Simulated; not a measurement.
RbCaH3:

```xyz
5
Lattice="4.5470 0.0000 0.0000 0.0000 4.5470 0.0000 0.0000 0.0000 4.5470" Properties=species:S:1:pos:R:3 pbc="T T T"
Rb    0.0000    0.0000    0.0000
Ca    2.2735    2.2735    2.2735
H     2.2735    2.2735    0.0000
H     2.2735    0.0000    2.2735
H     0.0000    2.2735    2.2735
```

| Item | Value |
| --- | --- |
| Program | unnamed code |
| Task | relaxation of cell and atoms |
| Functional | r2SCAN |
| Dispersion | D3(BJ)-ATM |
| Potentials or basis | built-in PAW |
| Cutoff | 500 eV (not typed: the program's choice for these potentials) |
| k mesh | 6 × 6 × 6 |
| Occupations | fermi-dirac, width 0.05 eV |
| Spin | no spin polarisation |

At the start: volume 18.80 Å³/atom.

Where does the relaxation end?

It ends after 4 steps and the volume is 18.10 Å³/atom (-3.8 %); space group Pm-3m (No. 221, to 0.05 Å).

Step by step:
```
step  energy change (eV)  largest force (eV/Å)  volume (Å³)
   1              0.0000                0.0000        94.01
   2             -0.0112                0.0000        90.68
   3             -0.0113                0.0000        90.48
   4             -0.0108                0.0000        90.48
```

Final structure:
```
Rb Ca H
1.0
     4.48936    0.00000    0.00000
     0.00000    4.48936    0.00000
     0.00000    0.00000    4.48936
Rb Ca H
1 1 3
Cartesian
  0.0000 0.0000 0.0000
  2.2447 2.2447 2.2447
  2.2447 2.2447 0.0000
  2.2447 0.0000 2.2447
  0.0000 2.2447 2.2447
```

Caveat: the plane-wave basis is chosen anew once the cell has moved, so the energies of steps on either side of that aren't comparable; the PAW data sets come from PBE, with cores solved anew for the run's functional, which leaves a small shift of forces and pressure.

The run behind this (5 atoms in its input) took 14 s on 2 threads of AMD EPYC 7R43 (Zen 3), with a peak memory of 0.62 GiB. The command was `dft run input.yaml --threads 2 --pin off --max-ram 5632MiB --backend cpu --events-out ev --progress --plain --runs-dir out`. The host was shared, so the time is rough. The program was a development build.
